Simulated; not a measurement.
# Zr7N4O8: gradients and densities at the nuclei

What field gradients would nuclear probes meet in Zr7N4O8? The gradients are computed first, then checked by further runs. The cell is a computed entry of the Materials Project. Planned: a single point, then r2SCAN.

Computed with an electronic-structure code (DFT, PBE, plane-wave PAW, default files, scalar-relativistic, as far as a step names no other, unless a step's input says otherwise).

1 further run of the same task is left out (it didn't finish).

## 1. The system as given

Symmetry: P1, No. 1, triclinic system. The conventional cell has a = 6.274 Å, b = 6.296 Å, c = 6.369 Å, α = 99.72°, β = 99.26°, γ = 99.24°. Zr (site symmetry 1) is surrounded by 4 O at 2.09 to 2.23 Å and 1 N at 2.11 Å. Zr (site symmetry 1) is surrounded by 3 N at 2.10 to 2.15 Å and 3 O at 2.18 to 2.23 Å. Around Zr (site symmetry 1) lie 2 N at 2.12 to 2.13 Å and 4 O at 2.15 to 2.32 Å. Zr (site symmetry 1) is surrounded by 2 N at 2.10 to 2.15 Å and 3 O at 2.13 to 2.24 Å. Zr (site symmetry 1) is surrounded by 3 N at 2.13 to 2.38 Å and 4 O at 2.16 to 2.34 Å. Zr (site symmetry 1) has 5 O at 2.10 to 2.25 Å and 2 N at 2.28 to 2.38 Å as nearest neighbours. Zr (site symmetry 1) is surrounded by 3 N at 2.13 to 2.34 Å and 4 O at 2.17 to 2.37 Å. N (site symmetry 1) is surrounded by 4 Zr at 2.10 to 2.28 Å. Only part of the 19 independent sites is listed.

Structure file:

```
CELL_PARAMETERS angstrom
6.27444 0.00000 0.00000
-1.01074 6.21478 0.00000
-1.02500 -1.25564 6.15913
ATOMIC_POSITIONS crystal
Zr 0.40029 0.70007 0.87038
Zr 0.99545 0.00911 0.01323
Zr 0.13407 0.59982 0.31783
Zr 0.31148 0.12711 0.59230
Zr 0.70473 0.86716 0.38294
Zr 0.85747 0.38188 0.70337
Zr 0.61560 0.29167 0.14352
N 0.58029 0.17800 0.43510
N 0.67090 0.93085 0.06289
N 0.07397 0.92297 0.32467
N 0.93802 0.33806 0.07070
O 0.81752 0.56858 0.43218
O 0.57450 0.43913 0.82417
O 0.17215 0.41141 0.57330
O 0.90961 0.05802 0.68188
O 0.42473 0.58087 0.18225
O 0.42658 0.80758 0.58022
O 0.32294 0.09662 0.92312
O 0.06959 0.69082 0.88604
```

## 2. Gradients at the starting positions

File input.yaml:

```yaml
crystal:
  lattice:
    - [6.274436, 0.0, 0.0]
    - [-1.010738, 6.214777, 0.0]
    - [-1.024998, -1.255637, 6.15913]
  atoms:
    - { symbol: Zr, position: [0.400291, 0.700069, 0.870381] }
    - { symbol: Zr, position: [0.995451, 0.009113, 0.01323] }
    - { symbol: Zr, position: [0.134066, 0.599816, 0.317834] }
    - { symbol: Zr, position: [0.311475, 0.127111, 0.592303] }
    - { symbol: Zr, position: [0.704725, 0.867165, 0.38294] }
    - { symbol: Zr, position: [0.857474, 0.381876, 0.703365] }
    - { symbol: Zr, position: [0.615602, 0.291671, 0.143524] }
    - { symbol: "N", position: [0.580287, 0.177998, 0.435101] }
    - { symbol: "N", position: [0.670905, 0.93085, 0.062888] }
    - { symbol: "N", position: [0.073965, 0.922974, 0.324669] }
    - { symbol: "N", position: [0.938019, 0.33806, 0.070698] }
    - { symbol: O, position: [0.817516, 0.568578, 0.432185] }
    - { symbol: O, position: [0.574498, 0.439132, 0.824174] }
    - { symbol: O, position: [0.172147, 0.411412, 0.573297] }
    - { symbol: O, position: [0.90961, 0.058022, 0.681876] }
    - { symbol: O, position: [0.424726, 0.580867, 0.182247] }
    - { symbol: O, position: [0.426577, 0.807584, 0.580224] }
    - { symbol: O, position: [0.32294, 0.096615, 0.923122] }
    - { symbol: O, position: [0.069593, 0.69082, 0.886043] }
kpoints:
  mp_grid: { grid: [4, 4, 4] }
scf:
  occupations: { method: fermi_dirac, width: 0.02 }
hamiltonian:
  xc: pbe
  pseudopotentials: { kind: paw }
output:
  forces: true
  stress: true
  populations: true
  efg:
    quadrupole_moments_barn: { Zr: -0.176, "N": 0.02044, O: -0.02558 }
    contact_densities: true
  write_density: true
  write_potential: true
  elf: true
  volumetric_format: npy
```

The run is started by

```sh
dft run input.yaml --threads 1 --pin off --max-ram 2560MiB --backend cpu --events-out ev --progress --plain --runs-dir out
```

Log:

```text
Warning: RAYON_NUM_THREADS=1 ignored (pool sized by the plan → 1); use --threads N
Zr: output.efg is read without spin–orbit coupling, which moves field gradients at and beside such atoms by some per cent and up to a factor of two; PAW files take it under magnetization.noncollinear and magnetization.spin_orbit
Engine: dft, x86_64-unknown-linux-gnu
Pseudopotentials: kind: paw
Pseudopotential: Zr, paw, valence charge 12, recommended cutoff 420 eV (normal), Zr.paw
Pseudopotential: N, paw, valence charge 5, recommended cutoff 420 eV (normal), N.paw
Pseudopotential: O, paw, valence charge 6, recommended cutoff 420 eV (normal), O.paw
Functional definition: PBE
  parameter kappa = 0.804
  parameter beta = 0.06672455060314922
  exchange = pbe_x(kappa = kappa, mu = beta*pi^2/3)
  correlation = pbe_c(beta = beta)
Crystal: 19 atoms, lattice volume = 240.170 Å³
Basis set: ecut = 420 eV, 4685 PW (Γ), exchange–correlation on 90×90×90 points (8 copies of the dense FFT grid, shifted against one another)
Bands: 95, of which v1, the nominal top of the filled ones, is band 76 counted from 1 (75 counted from 0)
Symmetry: 1 space group operations
Space group: P1 (ITA 1), of the structure as read, at distance tolerance 6.2e-5 Å
k-points: 36 of 64 (time reversal used)
Non-local potential: Zr, projectors of the file, l = 0: 3, l = 1: 2, l = 2: 2, l = 3: 2
Non-local potential: N, projectors of the file, l = 0: 2, l = 1: 2, l = 2: 1
Non-local potential: O, projectors of the file, l = 0: 2, l = 1: 2, l = 2: 1
PAW form: soft (Blöchl's): semilocal exchange-correlation on the pseudo side does not see the compensation charge
PAW one-centre angular grid: Zr, 590 points (default); XC on 64 Gauss nodes
PAW one-centre angular grid: N, 110 points (default); XC on 64 Gauss nodes
PAW one-centre angular grid: O, 110 points (default); XC on 64 Gauss nodes
Initial density: superposition of atomic densities (neutral atoms: chi_scale 0, normalization atom), corrected by the library's trained network
Initial wavefunctions: pseudopotential atomic-orbital guess
Functional: x = pbe(κ = 0.804, μ = 0.2195149727645171), c = pbe(β = 0.06672455060314922)
SCF iter   1: F=—  HF=-35394.211860 eV  |F-HF|=—  |Δ(HF+E_count)|=         —  Δρ=3.59e-3  dr2=2.18e-2  ethr=1.77e-3  ⟨swp⟩=4.9  Hψ=12552  notcnv=0  defer=194
preconditioner: auto → Resta (q_TF=auto, 2.528 Å⁻¹)  ε∞=4.0  [insulator: Δε(μ)=2.859 eV  Ē_g=16.346 eV  σ=0.020 eV  W_gap=1.00  n_scr=74 (ndim 8)  ℏωp=28.1 eV  f_vac=0.012  D(μ)=0.00/eV (n_scr^D=0)  ε∞_Penn≈4.0]
SCF iter   2: F=—  HF=-35394.210050 eV  |F-HF|=—  |Δ(HF+E_count)|=   1.81e-3  Δρ=1.88e-3  dr2=4.20e-3  ethr=1.44e-5  ⟨swp⟩=2.0  Hψ=6891  notcnv=0  defer=489
SCF iter   3: F=—  HF=-35394.211134 eV  |F-HF|=—  |Δ(HF+E_count)|=   1.08e-3  Δρ=8.23e-4  dr2=1.20e-3  ethr=2.76e-6  ⟨swp⟩=2.0  Hψ=4553  notcnv=0  defer=489
SCF iter   4: F=—  HF=-35394.211339 eV  |F-HF|=—  |Δ(HF+E_count)|=   2.04e-4  Δρ=1.77e-4  dr2=6.82e-5  ethr=7.89e-7  ⟨swp⟩=2.0  Hψ=4537  notcnv=0  defer=489
SCF iter   5: F=—  HF=-35394.211184 eV  |F-HF|=—  |Δ(HF+E_count)|=   1.55e-4  Δρ=7.79e-5  dr2=1.41e-5  ethr=4.49e-8  ⟨swp⟩=2.0  Hψ=4506  notcnv=0  defer=489
SCF iter   6: F=—  HF=-35394.211186 eV  |F-HF|=—  |Δ(HF+E_count)|=   2.22e-6  Δρ=4.06e-5  dr2=3.81e-6  ethr=9.28e-9  ⟨swp⟩=2.0  Hψ=4658  notcnv=0  defer=489
SCF iter   7: F=—  HF=-35394.211186 eV  |F-HF|=—  |Δ(HF+E_count)|=   4.95e-7  Δρ=8.54e-6  dr2=1.88e-7  ethr=2.50e-9  ⟨swp⟩=2.0  Hψ=4371  notcnv=0  defer=489
SCF iter   8: F=-35394.211186 eV  HF=-35394.211186 eV  |F-HF|=1.98e-8  |Δ(HF+E_count)|=   1.91e-7  Δρ=4.28e-6  dr2=4.31e-8  ethr=6.58e-11  ⟨swp⟩=15.4  Hψ=23662  notcnv=0
SCF 1 converged in 8 iterations: F = -35394.211186 eV  dr2 = 4.31e-8
SCF converged after 8 iterations
Free energy (F): -35394.211186 eV
Harris-Foulkes:  -35394.211186 eV  (|F-HF|=1.98e-8)
Internal energy: -35394.211186 eV  (E = F + TS)
E sigma→0 (E₀):  -35394.211186 eV
Fermi energy:    12.468964 eV
--- Per-component energies (eV) ---
  E_band       = -645.872368
  E_kinetic    = 4260.492755
  E_local      = -7793.927945  (includes V_loc(G=0)·N_el)
  E_nonlocal   = 1098.695587
  E_hartree    = 2554.648536
  E_xc         = -1973.432157
  E_vxc        = -2409.431843  (∫ρ·V_xc dr)
  E_paw        = -22441.505464  (= ΣΔE_a)
  E_vpaw       = -911.016714  (= ΣTr[D̂ρ^β])
  E_aug_tail   = 0.020223  (compensation charges beyond the density's cutoff)
  E_ewald      = -11099.202722
  E_smearing   = -0.000000  (= −TS)
  E_closure    = 0.000000  (closes the sum)
  Σ components = -35394.211186   (vs F -35394.211186, Δ=0.00e0)
--- Forces (eV/Å), atoms counted from 1 ---
  atom   1  Zr     0.04113280     0.02190716     0.00902405
  atom   2  Zr    -0.07882878     0.00084155    -0.04886990
  atom   3  Zr    -0.04611452    -0.01665585     0.01528643
  atom   4  Zr     0.02335824    -0.00811704    -0.03895232
  atom   5  Zr     0.02520708     0.07038613     0.01453318
  atom   6  Zr    -0.03911256    -0.03880470    -0.01260124
  atom   7  Zr     0.04461995    -0.06724411     0.00432432
  atom   8  N      0.00001842    -0.03846543    -0.00770968
  atom   9  N      0.05562316    -0.06226701     0.06132683
  atom  10  N      0.07241910    -0.04810742    -0.03246788
  atom  11  N     -0.06095540    -0.07637833     0.07920610
  atom  12  O      0.05913634     0.05721881    -0.06551379
  atom  13  O      0.05415999     0.02051045    -0.01694846
  atom  14  O      0.00443534    -0.05602040     0.00002357
  atom  15  O     -0.07577712     0.10419046     0.02941248
  atom  16  O     -0.07502021     0.08005734    -0.02202463
  atom  17  O     -0.11356802    -0.01211726     0.10135331
  atom  18  O      0.00167394     0.03719423    -0.04194410
  atom  19  O      0.10757932     0.03182670    -0.02742839
  max |Σ_I F_I| component: 4.47e-5 eV/Å
--- Stress (GPa, compression-positive) ---
       -4.011800       0.085936       0.082948
        0.085936      -3.908491       0.081256
        0.082948       0.081256      -3.856219
  P = ⅓ Tr σ = -3.9255 GPa (-39.255 kbar)
--- PAW observables at the nuclei: V_zz in 10²¹ V/m², potentials from the cell's mean, atoms counted from 1 ---
  atom   1  Zr V_zz =    +8.813287   η = 0.6431   by run symmetry: allowed   C_q = -37.5064 MHz
            electrostatic potential = -5925.208175 V   contact ρ = 490527.695914 e/Å³
  atom   2  Zr V_zz =   +12.782453   η = 0.1267   by run symmetry: allowed   C_q = -54.3978 MHz
            electrostatic potential = -5925.939801 V   contact ρ = 490528.671780 e/Å³
  atom   3  Zr V_zz =    +8.554334   η = 0.6029   by run symmetry: allowed   C_q = -36.4043 MHz
            electrostatic potential = -5925.348249 V   contact ρ = 490527.087773 e/Å³
  atom   4  Zr V_zz =    -4.604963   η = 0.9714   by run symmetry: allowed   C_q = +19.5972 MHz
            electrostatic potential = -5925.380770 V   contact ρ = 490527.632089 e/Å³
  atom   5  Zr V_zz =    +7.875057   η = 0.7548   by run symmetry: allowed   C_q = -33.5136 MHz
            electrostatic potential = -5925.407413 V   contact ρ = 490523.779555 e/Å³
  atom   6  Zr V_zz =    +4.020563   η = 0.8277   by run symmetry: allowed   C_q = -17.1102 MHz
            electrostatic potential = -5925.120173 V   contact ρ = 490525.630616 e/Å³
  atom   7  Zr V_zz =    +4.953768   η = 0.9016   by run symmetry: allowed   C_q = -21.0816 MHz
            electrostatic potential = -5925.403234 V   contact ρ = 490524.338619 e/Å³
  atom   8  N  V_zz =    +1.282103   η = 0.1551   by run symmetry: allowed   C_q = +0.6337 MHz
            electrostatic potential = -520.268472 V   contact ρ = 1415.262674 e/Å³
  atom   9  N  V_zz =    -1.822352   η = 0.7967   by run symmetry: allowed   C_q = -0.9007 MHz
            electrostatic potential = -520.227450 V   contact ρ = 1415.382026 e/Å³
  atom  10  N  V_zz =    -1.712834   η = 0.9207   by run symmetry: allowed   C_q = -0.8465 MHz
            electrostatic potential = -520.201806 V   contact ρ = 1415.329010 e/Å³
  atom  11  N  V_zz =    -1.741325   η = 0.6348   by run symmetry: allowed   C_q = -0.8606 MHz
            electrostatic potential = -520.242211 V   contact ρ = 1415.402945 e/Å³
  atom  12  O  V_zz =    +1.838531   η = 0.8906   by run symmetry: allowed   C_q = -1.1372 MHz
            electrostatic potential = -627.392083 V   contact ρ = 2156.872567 e/Å³
  atom  13  O  V_zz =    +2.066192   η = 0.5633   by run symmetry: allowed   C_q = -1.2780 MHz
            electrostatic potential = -627.326144 V   contact ρ = 2156.905054 e/Å³
  atom  14  O  V_zz =    +1.765824   η = 0.4945   by run symmetry: allowed   C_q = -1.0922 MHz
            electrostatic potential = -627.241779 V   contact ρ = 2156.766526 e/Å³
  atom  15  O  V_zz =    +1.257250   η = 0.5053   by run symmetry: allowed   C_q = -0.7776 MHz
            electrostatic potential = -627.479746 V   contact ρ = 2157.114206 e/Å³
  atom  16  O  V_zz =    +1.979154   η = 0.9208   by run symmetry: allowed   C_q = -1.2241 MHz
            electrostatic potential = -627.291414 V   contact ρ = 2156.836671 e/Å³
  atom  17  O  V_zz =    +1.778941   η = 0.4357   by run symmetry: allowed   C_q = -1.1003 MHz
            electrostatic potential = -627.271534 V   contact ρ = 2156.869379 e/Å³
  atom  18  O  V_zz =    +1.708773   η = 0.6454   by run symmetry: allowed   C_q = -1.0569 MHz
            electrostatic potential = -627.467846 V   contact ρ = 2157.012486 e/Å³
  atom  19  O  V_zz =    +1.782901   η = 0.6758   by run symmetry: allowed   C_q = -1.1028 MHz
            electrostatic potential = -627.513864 V   contact ρ = 2157.154724 e/Å³
--- Band table (eV; the first three rows and the last of 36) ---
  k-point 0: bands = ["-37.1863", "-37.1662", "-37.0248", "-36.9844", "-36.9182", "-36.8937", "-36.6022", "-15.5598", "-15.5043", "-15.4434", "-15.4422", "-15.3537", "-15.3031", "-15.2601", "-15.2225", "-15.1938", "-15.1199", "-15.1041", "-15.0902", "-15.0143", "-14.9958", "-14.9372", "-14.9164", "-14.8941", "-14.8521", "-14.7798", "-14.6714", "-14.6669", "-6.6340", "-6.0107", "-5.9374", "-5.6970", "-5.6727", "-5.6173", "-5.5362", "-5.4343", "-0.9711", "-0.7795", "-0.6789", "-0.5772", "6.2350", "6.3312", "6.4020", "6.5664", "6.6409", "6.7182", "6.9723", "7.0888", "7.2592", "7.2857", "7.3560", "7.4573", "7.6284", "7.7190", "7.8473", "7.9867", "8.0810", "8.1399", "8.2925", "8.5252", "8.6400", "8.7884", "9.0292", "9.2304", "9.3360", "9.3992", "9.4623", "9.6469", "9.7326", "10.0213", "10.0702", "10.2778", "10.2840", "10.5723", "10.8105", "11.0276", "13.8881", "14.0362", "14.3369", "14.3600", "14.7108", "14.7873", "14.9085", "15.0423", "15.2812", "15.4061", "15.5891", "15.7055", "15.8428", "15.9476", "16.0834", "16.1961", "16.3854", "16.5374", "16.6560"]
[... 3 lines left out ...]
--- Löwdin populations: 19 sites ---
  site symbol       q [e]
     0     Zr     10.6163
     1     Zr     10.7504
     2     Zr     10.6705
     3     Zr     10.6811
     4     Zr     10.6909
     5     Zr     10.6145
     6     Zr     10.7142
     7      N      5.7594
     8      N      5.7332
     9      N      5.7802
    10      N      5.7718
    11      O      6.6970
    12      O      6.6908
    13      O      6.7060
    14      O      6.6753
    15      O      6.7207
    16      O      6.7011
    17      O      6.7100
    18      O      6.6961
  spilling = 0.004082 (of n_electrons = 152.000000)
```

It took 97 s on 1 thread of Intel Xeon Platinum 8375C at 2.90GHz (Ice Lake), shared host; peak memory 0.9 GiB.

The run ends with gap on the mesh 2.85 eV, largest force 0.153 eV/Å, pressure -3.9 GPa.

Like atoms gathered into sites: the first 14 of 19.

```tsv
site	atoms	first shell	V_zz (10²¹ V/m²)	η	C_Q (MHz)
Zr1	1	4 O at 2.09–2.23 Å, 1 N at 2.11 Å; also 1 O at 2.46 Å	8.81	0.64	-37.5 (⁹¹Zr)
Zr2	2	3 N at 2.10–2.15 Å, 3 O at 2.18–2.23 Å	12.78	0.13	-54.4 (⁹¹Zr)
Zr3	3	2 N at 2.12–2.13 Å, 4 O at 2.15–2.32 Å	8.55	0.60	-36.4 (⁹¹Zr)
Zr4	4	2 N at 2.10–2.15 Å, 4 O at 2.13–2.44 Å; also 1 O at 2.66 Å	-4.60	0.97	19.6 (⁹¹Zr)
Zr5	5	3 N at 2.13–2.38 Å, 4 O at 2.16–2.34 Å	7.88	0.75	-33.5 (⁹¹Zr)
Zr6	6	5 O at 2.10–2.25 Å, 2 N at 2.28–2.38 Å	4.02	0.83	-17.1 (⁹¹Zr)
Zr7	7	3 N at 2.13–2.34 Å, 4 O at 2.17–2.37 Å	4.95	0.90	-21.1 (⁹¹Zr)
N8	8	4 Zr at 2.10–2.28 Å	1.28	0.16	0.634 (¹⁴N)
N9	9	4 Zr at 2.10–2.34 Å	-1.82	0.80	-0.901 (¹⁴N)
N10	10	4 Zr at 2.12–2.38 Å	-1.71	0.92	-0.847 (¹⁴N)
N11	11	4 Zr at 2.13–2.38 Å	-1.74	0.63	-0.861 (¹⁴N)
O12	12	4 Zr at 2.17–2.34 Å	1.84	0.89	-1.14 (¹⁷O)
O13	13	4 Zr at 2.10–2.44 Å	2.07	0.56	-1.28 (¹⁷O)
O14	14	4 Zr at 2.13–2.46 Å	1.77	0.49	-1.09 (¹⁷O)
```

C_Q = eQV_zz/h, which is 24.18 MHz for Q = 1 b and V_zz = 10²¹ V/m²; η = (V_xx − V_yy)/V_zz. Quadrupole moments are those of Pyykkö's year-2017 table.

Direction of the V_zz axis (Cartesian unit vector):

| site | atom | x | y | z |
| --- | --- | --- | --- | --- |
| Zr1 | 1 | -0.25 | 0.88 | 0.41 |
| Zr2 | 2 | 0.50 | 0.54 | 0.68 |
| Zr3 | 3 | 0.09 | -0.40 | 0.91 |
| Zr5 | 5 | 0.90 | 0.42 | -0.12 |
| Zr6 | 6 | 0.09 | -0.53 | 0.85 |
| N8 | 8 | 0.95 | 0.07 | 0.31 |
| N9 | 9 | 0.95 | 0.25 | 0.16 |

Density in a lattice plane of the grid's cell (edges 6.27 and 6.37 Å, at 0.581 of the third edge), which holds Zr and O.

Ten even steps from '0' (0.03 e/Å³) to '9' (6.77 e/Å³):
```
000000000000000000000000
111000001211000000000000
121000012221000000000000
111000012211000000000000
000000000000000000000000
000000000000000000000000
000000000000000000000000
000000000000000000000000
000000000000000000011100
000000000000000000245410
000111000000000001489720
013443100000000001488520
135555200000000001233100
145454200011100000000000
135653101355210000000000
012221013798410000000000
000000013797310000000000
000000001342100000000000
000000000110000000000000
000000000000000000000000
```
Columns run along the first of these edges and rows up along the second, over one cell in 24 and 20 even steps from the bottom left corner. Atoms in the plane (fractional): Zr at (0.13, 0.32), O at (0.82, 0.43), O at (0.42, 0.18).

ELF in the same plane.

Ten even steps from ' ' (0.02) to '@' (0.83):
```
**######++::  ..--==--::..::==++++--..      ..==
%%@@@@%%**::..==##%%**==::--**####++::    ..--**
@@@@@@%%++....**@@@@##++::==##%%##++::    ..--##
##%%%%**::  ::**%%%%**--::==######==..    ..::++
==++==::    ..--++==--....==++**++::      ....::
......  ..........        ..::::..              
      ::--==--::                                
    ..--++++==::..                ..--==++==--..
..  ..::----::..                ::**%%@@@@@@##++
::      ....                  ..++%%@@@@@@@@@@##
::..==++++==::                ::##@@@@**++%%@@##
::**@@@@@@@@**::      ..      ::**@@@@##**@@@@++
++@@%%==++@@%%--..::++++==::  ..==%%@@@@@@@@**::
##@@**::++@@%%::==%%@@@@%%**::  ::++%%%%%%**::::
##@@@@%%@@@@==--%%@@@@@@@@%%++..  ::--==--..  ..
--##%%@@##==..**@@%%++**@@@@**::    ......      
  ..::::..  --%%@@%%++##@@%%++..                
            --##@@@@@@@@@@**::            ......
    ..      ..==**####**==::                    
::--==--::..    ........    ..::::..          ..
```
Columns run along the first of these edges and rows up along the second, over one cell in 24 and 20 even steps from the bottom left corner. Atoms in the plane (fractional): Zr at (0.13, 0.32), O at (0.82, 0.43), O at (0.42, 0.18).

Both are smooth fields of the valence electrons: close to the nuclei they are not physical.

The highest ELF values outside the cores: 0.85 in the shell around N, 0.6 Å from N; 0.84 in the shell around O, 0.6 Å from O.

(Continued in part 2 of 2.)
